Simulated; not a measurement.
Crystal: TlI.

```xyz
2
Lattice="4.1980 0.0000 0.0000 0.0000 4.1980 0.0000 0.0000 0.0000 4.1980" Properties=species:S:1:pos:R:3 pbc="T T T"
Tl    0.0000    0.0000    0.0000
I     2.0990    2.0990    2.0990
```

Base run:

| Quantity | Value |
| --- | --- |
| Program | unnamed code |
| Functional | PBE0 |
| Potentials or basis | built-in PAW |
| Cutoff | 420 eV |
| Density cutoff | 1680 eV |
| k mesh | 4 × 4 × 4 |
| Occupations | fixed |
| Spin | no spin polarisation |

Its results: band gap on the k mesh 2.88 eV, indirect (least direct gap 3.21 eV).

The run is repeated on the same cell with these changes: functional from PBE0 to r2SCANh; cutoff from 420 eV to 500 eV; density cutoff from 1680 eV to 2000 eV; spin from no spin polarisation to spin-orbit coupling, no magnetisation; potential files from those of the base run to others of the same set. What comes out?

Band gap on the k mesh 1.48 eV, indirect (least direct gap 2.46 eV).

Several settings changed at once, so the effect can't be laid on one alone.

Caveats: spin-orbit coupling is left out, which as a rule narrows the gap of such compounds by several tenths of an eV (some runs).

Not every run made on this cell is shown here.

Wall-clock times with 2 atoms in the input: PBE0 band structure, 15 s on one NVIDIA H100 GPU, with 2 threads of AMD EPYC 7R13 (Zen 3); r2SCANh single point with spin-orbit coupling, 4.2 min on one thread of Arm Neoverse V1. The times give a sense of scale, and aren't a controlled comparison. The hosts were shared, and the program was a development build.
